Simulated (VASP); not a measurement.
# What a higher orbital cutoff (eV) costs: G0W0

VASP 6.6.1. In each row only this setting changes. Both runs of a row used the same kind of processor and as many cores (4) on a shared host; rows can differ in both.

| Material | Functional | Atoms | Orbital cutoff (eV), loosest | Time (s) | Orbital cutoff (eV), tightest | Time (s) | Ratio |
|---|---|---|---|---|---|---|---|
| CdTe (F-43m) | PBEsol | 2 | 250 | 13 | 450 | 23 | 1.8 |
| AlP (F-43m) | PBE | 2 | 250 | 22 | 450 | 31 | 1.4 |
| MgO (Fm-3m) | PBEsol | 2 | 450 | 22 | 700 | 36 | 1.7 |
| GaP (F-43m) | PBE | 2 | 450 | 26 | 650 | 41 | 1.5 |
| LiCl (Fm-3m) | LDA | 2 | 250 | 45 | 450 | 70 | 1.6 |
| AlN (F-43m) | PBE | 2 | 450 | 69 | 650 | 88 | 1.3 |
| PbS (Fm-3m) | PBEsol | 2 | 250 | 85 | 450 | 118 | 1.4 |
| CaF₂ (Fm-3m) | PBE | 3 | 550 | 148 | 800 | 199 | 1.3 |
| KF (Fm-3m) | PBEsol | 2 | 550 | 499 | 750 | 788 | 1.6 |

The tightest run takes 1.3 to 1.8 times as long as the loosest, 1.5 times in the median. These times include fixed costs, such as the start and steps that the setting doesn't touch.

Hardware used for the timed runs behind this: 4 MPI ranks of Intel Xeon 6975P-C (Granite Rapids) or Intel Xeon Platinum 8488C (Sapphire Rapids). The machines were shared with other jobs.
